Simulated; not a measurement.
A sound run on ScAl (Pm-3m), field of 500 T on the spins (DFT, PBE, all-electron LAPW, scalar-relativistic):

```yaml
crystal:
  lattice:
    - [3.37034897, 0.0, 0.0]
    - [0.0, 3.37034897, 0.0]
    - [0.0, 0.0, 3.37034897]
  atoms:
    - { symbol: Sc, position: [0.5, 0.5, 0.5], spin: 0.05 }
    - { symbol: Al, position: [0.0, 0.0, 0.0] }
magnetization:
  spin_polarized: true
  magnetic_field: 500
kpoints:
  mp_grid: { grid: [10, 10, 10] }
scf:
  occupations: { method: fermi_dirac, width: 0.03 }
  convergence: { dr2_threshold: 1.0e-10 }
  lower_state_search: "off"
hamiltonian:
  xc: pbe
  pseudopotentials: { kind: all_electron, lapw: { basis_error: 0.0005 } }
output:
  forces: true
  stress: true
  eigenvalues: false
```

It converged in 13 iterations. Site moments (μB): Sc1 0.03, Al2 0.00. Cell moment 0.04 μB. Pressure 0.54 GPa.

The input is then changed, output keys apart:

```diff
+basis:
+  xc_grid: 3
```

**Question.** What does the program do with it?

**Answer.** Self-consistency was reached. Free energy -27403.9785 eV against -27403.9785 eV, cell moment 0.04 μB, pressure 0.54 GPa. The change did no harm here: the energy is that of the sound run to 1 meV per atom.
```
settings of this run that can trade accuracy for cost: output.eigenvalues: false. Do not mix this run's numbers with those of runs without the same settings; the input reference describes each key
LAPW: plane waves up to 7.059 Å⁻¹, error target 5.0e-4 eV per atom; small_component_spin mean_spin; Al in spheres of 1.314 Å, 11 of its electrons in bands, Dirac shells []; Sc in spheres of 1.605 Å, 11 of its electrons in bands, Dirac shells [] (how accurate: hamiltonian.pseudopotentials.lapw.basis_error, Limitations)
Engine: dft
Pseudopotentials: kind: all_electron
Pseudopotential: Sc, LAPW, valence charge 11, lapw/all_electron/scalar/gaussian/Sc, Koelling and Harmon's equation, gaussian nucleus
Pseudopotential: Al, LAPW, valence charge 11, lapw/all_electron/scalar/gaussian/Al, Koelling and Harmon's equation, gaussian nucleus
Functional definition: PBE
  parameter kappa = 0.804
  parameter beta = 0.06672455060314922
  exchange = pbe_x(kappa = kappa, mu = beta*pi^2/3)
  correlation = pbe_c(beta = beta)
Crystal: 2 atoms, lattice volume = 38.285 Å³
Basis set: ecut = 189.83599879910506 eV, 251 PW (Γ), exchange–correlation at level 3
Bands: 16, of which v1, the nominal top of the filled ones, is band 11 counted from 1 (10 counted from 0)
Symmetry: 48 space group operations
Space group: Pm-3m (ITA 221), of the structure as read, at distance tolerance 3.4e-5 Å
Magnetic group: BNS 221.92 (UNI 1594), of the structure as read, at distance tolerance 3.4e-5 Å
k-points: 56 of 1000
Non-local potential: Sc, projectors of the file, none
Non-local potential: Al, projectors of the file, none
Initial density: superposition of atomic densities (chi_scale 0.1, normalization cell)
Starting moments: Σ|m| = 0.05 μB on 1 of 2 sites
Magnetic field: 500 T along the axis of the moments, on the spin alone (28.9419 meV per μB along it)
[...]
Fermi energy:    10.668787 eV
--- Per-component energies (eV) ---
  E_band       = -645.504842
  E_kinetic    = 27598.864643
  E_xc         = -1571.638972
  E_zeeman     = -0.001154  (= −μ_B·B·M)
  E_electrostatic = -53431.200490  (all electrons and nuclei)
  E_smearing   = -0.002523  (= −TS)
  E_closure    = 0.000000  (closes the sum)
  E_atoms      = -27394.776717  (free atoms, spherical and without spin; not in F)
  Σ components = -27403.978497   (vs F -27403.978497, Δ=0.00e0)
  Basis errors (estimates in eV, not in F): energy 9.5e-5 per atom: plane waves 7.2e-5 (3.7e-5 summed), levels above the bands 1.0e-54, relativity 4.7e-9, radial functions 2.3e-5, core shells 6.4e-9; eigenvalues (radial functions only) 9.8e-7; not estimated: angular momenta, meshes, grids; target (lapw.basis_error) 5.0e-4; muffin-tin radii Al 1.314 Å, Sc 1.605 Å
--- Forces (eV/Å), atoms counted from 1 ---
  atom   1  Sc    -0.00000000    -0.00000000     0.00000000
  atom   2  Al    -0.00000000    -0.00000000     0.00000000
  max |Σ_I F_I| component: 7.40e-32 eV/Å
--- Stress (GPa, compression-positive) ---
        0.541171       0.000000       0.000000
        0.000000       0.541171       0.000000
        0.000000       0.000000       0.541171
  P = ⅓ Tr σ = 0.5412 GPa (5.412 kbar)
settings of this run that can trade accuracy for cost: output.eigenvalues: false. Do not mix this run's numbers with those of runs without the same settings; the input reference describes each key
```

Time and hardware: of two timed runs behind this (inputs of 2 atoms), the shorter took 16 s of wall time and the longer 17 s, on one thread of Arm Neoverse V2. Launch command: `dft run input.yaml --threads 1 --pin off --max-ram 3072MiB --backend cpu --events-out ev --progress --plain --runs-dir out`. The hosts were shared with other jobs. The program was a development build.
